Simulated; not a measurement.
## AlAs (F-43m), random displacements

Theory: DFT PBE, scalar-relativistic, plane waves, PAW. Settings: plane waves to 420 eV, k-mesh 6×6×6 (Γ-centred), Gaussian smearing 0.05 eV. No spin polarisation. Energies are free energies at this smearing, counted from the undisturbed cell; pressure is positive in compression.

The undisturbed cell (as given, not relaxed at this level):

```xyz
8
Lattice="5.6608 0.0000 0.0000 0.0000 -5.6608 0.0000 0.0000 0.0000 -5.6608" Properties=species:S:1:pos:R:3 pbc="T T T"
Al    0.0000   -2.8304   -2.8304
Al    2.8304    0.0000   -2.8304
Al    2.8304   -2.8304    0.0000
Al    0.0000    0.0000    0.0000
As    4.2456   -4.2456   -4.2456
As    1.4152   -1.4152   -4.2456
As    1.4152   -4.2456   -1.4152
As    4.2456   -1.4152   -1.4152
```

The atoms are displaced (Å, in the unstrained cell):

| atom | ux | uy | uz |
| --- | --- | --- | --- |
| Al1 | 0.029 | 0.283 | -0.136 |
| Al2 | 0.028 | 0.012 | -0.004 |
| Al3 | 0.117 | 0.044 | -0.038 |
| Al4 | -0.005 | -0.073 | 0.000 |
| As5 | -0.101 | 0.022 | 0.011 |
| As6 | -0.031 | -0.162 | 0.038 |
| As7 | 0.018 | 0.062 | -0.016 |
| As8 | -0.054 | -0.188 | 0.145 |

The cell is not strained.

Task: What are the energy change, the stress and the forces?

Result: ΔE = 254.3 meV/atom; stress (xx, yy, zz, yz, xz, xy; compression positive) (6.66, 3.61, 6.32, -5.03, -6.40, 4.92) GPa; gap on the mesh 0.48 eV.
```
atom Fx (eV/Å) Fy Fz
 Al1      -3.16  -4.08   3.39
 Al2      -0.67  -0.49   0.78
 Al3      -3.22  -2.85   2.00
 Al4       0.11   0.81   0.12
 As5       1.60  -0.14   0.02
 As6       3.40   3.40  -2.96
 As7      -0.54  -0.18  -0.18
 As8       2.48   3.52  -3.17
```

Cost: 1 run of about 2.4 core-minutes, on Intel Xeon Processor @ 2.50GHz (Skylake/Cascade Lake) (shared hosts).